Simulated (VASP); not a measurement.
RbCl:

```
Rb Cl
1.0
     3.74000    0.00000    0.00000
     0.00000    3.74000    0.00000
     0.00000    0.00000    3.74000
Rb Cl
1 1
Direct
  0.00000 0.00000 0.00000
  0.50000 0.50000 0.50000
```

Measurements of this composition are mostly on another form, of space group No. 225.

| Property | Result |
| --- | --- |
| Program | VASP 6.6.1 |
| Task | relaxation of cell and atoms |
| Functional | PBE |
| Potentials or basis | VASP PAW PBE potentials, release 64 (Rb_sv, Cl) |
| Cutoff | 600 eV |
| k mesh | 6 × 6 × 6 |
| Occupations | fermi-dirac, width 0.02 eV |
| Spin | no spin polarisation |

At the start: pressure 5.6 GPa; volume 26.16 Å³/atom.

Task: Where does the relaxation end?

Result: Over 5 steps the energy falls by 84.8 meV/atom and the volume is 32.01 Å³/atom (+22.4 %); space group Pm-3m (No. 221, to 0.05 Å).

The path:
| step | energy change (eV) | largest force (eV/Å) | pressure (GPa) | volume (Å³) |
| --- | --- | --- | --- | --- |
| 1 | 0.0000 | 0.0000 | 5.62 | 52.31 |
| 2 | -0.1500 | 0.0000 | 1.48 | 59.57 |
| 3 | -0.1609 | 0.0000 | -0.77 | 67.54 |
| 4 | -0.1694 | 0.0000 | -0.12 | 64.50 |
| 5 | -0.1695 | 0.0000 | 0.02 | 64.02 |

Final structure:
```yaml
crystal:
  lattice:
    - [4.00035, 0.00000, 0.00000]
    - [0.00000, 4.00035, 0.00000]
    - [0.00000, 0.00000, 4.00035]
  atoms:
    - { symbol: Rb, position: [0.00000, 0.00000, 0.00000] }
    - { symbol: Cl, position: [0.50000, 0.50000, 0.50000] }
```

Caveat: the volume moved by over 15 % at a fixed basis, so the end points are rough; the volume moved by +22 % from the deposited cell, more than functionals usually miss.

Run time: the PBE cell relaxation behind this (2 atoms in its input) needed 31 s of wall time on one MPI rank of Intel Xeon Platinum 8488C (Sapphire Rapids). Command: `mpirun -np 1 vasp_std > vasp.out`. The host was shared with other jobs.
